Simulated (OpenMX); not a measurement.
The system is PtRh.

```
Pt Rh
1.0
     1.37026    0.79112    4.47624
    -1.37026    0.79112    4.47624
     0.00000   -1.58224    4.47624
Pt Rh
1 1
Direct
  0.00000 0.00000 0.00000
  0.50000 0.50000 0.50000
```

The cell comes from a database or a generator and needn't be the stable form of this composition.

Base run:

* Program: OpenMX 3.8.5
* Functional: PBE
* Potentials or basis: OpenMX 2013 PBE set, Pt7.0-s3p2d2f1, Rh7.0-s3p2d2, grid cutoff 400 Ry
* k mesh: 11 × 11 × 11
* Occupations: fermi-dirac, width 0.05 eV
* Spin: no spin polarisation

Its results: band gap on the k mesh none (metal or under the smearing width); pressure 12.5 GPa.

Task: After a change of settings the same cell gave: band gap on the k mesh none (metal or under the smearing width); pressure 3.4 GPa. Which change was it?
A. k mesh from 11 × 11 × 11 to 9 × 9 × 9; dispersion from none to D4
B. k mesh from 11 × 11 × 11 to 9 × 9 × 9; dispersion from none to D3
C. k mesh from 11 × 11 × 11 to 9 × 9 × 9; dispersion from none to D3(BJ)
D. k mesh from 11 × 11 × 11 to 9 × 9 × 9

Result: B.

Caveats: the basis of atomic orbitals isn't converged, which shifts pressures, moduli and gaps; pairwise dispersion overbinds metals, which lowers pressure and volume (some runs).

Wall times with 2 atoms in the input: PBE+D3(BJ) single point, 6.9 min; PBE+D4 single point, 7.5 min; PBE+D3 single point, 7.7 min; PBE single point (2 runs), 7.4 to 8.4 min each. They ran on one thread of Intel Xeon Platinum 8375C (Ice Lake). Launch command of the longest: `openmx PtRh.dat -nt 1 > PtRh.std`. This isn't a like-for-like benchmark. The hosts were shared with other jobs, which can slow a run.
